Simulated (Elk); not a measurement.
Bands of PrBi

```xyz
2
Lattice="0.0000 3.2817 3.2817 3.2817 0.0000 3.2817 3.2817 3.2817 0.0000" Properties=species:S:1:pos:R:3 pbc="T T T"
Pr    3.2817    3.2817    3.2817
Bi    0.0000    0.0000    0.0000
```

Atoms are numbered in the order listed.

The cell is the one relaxed in the Materials Project (mp-23171), not relaxed further here; entries there can be hypothetical.

Where the f shell is localised, expect the real compound to differ from this run without U.

Runs of this kind can end on a higher state of the open shell or of the magnetic order, so this needn't be the ground state of the method.

Spin–orbit coupling is left out, though it moves levels of the heavy atoms by tenths of an eV or more.

Level of theory: DFT, PBE, all-electron APW+lo, Dirac cores, scalar-relativistic bands in Elk 11.2.3 with local patches.

Settings: a Γ-centred 9×9×9 k mesh, Fermi–Dirac smearing of 0.0816 eV, R·Kmax = 8 on the mean sphere radius, lmax = 10, spin-polarised from start moments Pr1 up, ending with a cell moment of 2.04 μB; no run of a second program bears this one out, and levels, gaps and moments can depend on Elk's basis and start.

Points in fractions of the reciprocal vectors of this cell: Γ (0, 0, 0), X (0.5, 0, 0.5), U (0.625, 0.25, 0.625), K (0.375, 0.375, 0.75), L (0.5, 0.5, 0.5), W (0.5, 0.25, 0.75). The path joins them by straight lines in the order Γ–X–U–K–Γ–L–W–X; legs that retrace an earlier one aren't tabulated. Energies are in eV from the Fermi level.

**Question.** Is there a gap?

**Answer.** None at this level of theory (metallic, semimetallic, or a small gap that the functional closes).

**Question.** List the levels between -5 and 5 eV at the symmetry points.

**Answer.** 
Γ spin-up: -0.46 (×3), -0.04, 0.13 (×3), 1.29 (×3), 1.72 (×3), 2.02 (×2), 2.57
Γ spin-down: 0.21 (×3), 1.34, 1.54 (×3), 1.57 (×3), 2.31 (×2), 2.37 (×3), 2.72
X spin-up: -1.79, -0.65 (×2), -0.13, 0.01, 0.05, 0.07 (×2), 0.09, 0.77 (×2), 2.84, 3.67 (×2), 3.79, 4.26
X spin-down: -1.74, -0.33 (×2), 0.10, 1.38, 1.38, 1.43 (×2), 1.54, 1.84 (×2), 3.18, 4.00, 4.13 (×2), 4.62
U spin-up: -1.95, -1.70, -1.03, -0.01, 0.03, 0.04, 0.07, 0.08, 0.10, 0.28, 1.49, 3.25, 3.73, 3.89, 4.51
U spin-down: -1.87, -1.64, -0.91, 1.03, 1.36, 1.39, 1.42, 1.43, 1.54, 1.59, 2.05, 3.68, 4.13, 4.23, 4.81
K spin-up: -1.95, -1.70, -1.03, -0.01, 0.03, 0.04, 0.07, 0.08, 0.10, 0.28, 1.49, 3.25, 3.73, 3.89, 4.51
K spin-down: -1.87, -1.64, -0.91, 1.03, 1.36, 1.39, 1.42, 1.43, 1.54, 1.59, 2.05, 3.68, 4.13, 4.23, 4.81
L spin-up: -3.33, -1.50 (×2), -0.01, 0.02 (×2), 0.10 (×2), 0.11, 0.14, 2.95 (×2), 3.34, 3.66
L spin-down: -3.27, -1.44 (×2), 1.27, 1.37 (×2), 1.46 (×2), 1.53, 1.55, 3.34 (×2), 3.69, 3.90
W spin-up: -1.77, -1.55 (×2), 0.01 (×2), 0.05 (×2), 0.09, 0.10, 0.19, 2.62 (×2), 3.45, 3.67, 3.87
W spin-down: -1.69, -1.47 (×2), 1.27 (×2), 1.40 (×2), 1.44, 1.54, 1.54, 2.98 (×2), 3.75, 4.13, 4.23

The Elk run behind this (2 atoms in its input) took 6.9 min on one thread (processor not recorded). Command: `OMP_NUM_THREADS=1 elk`.
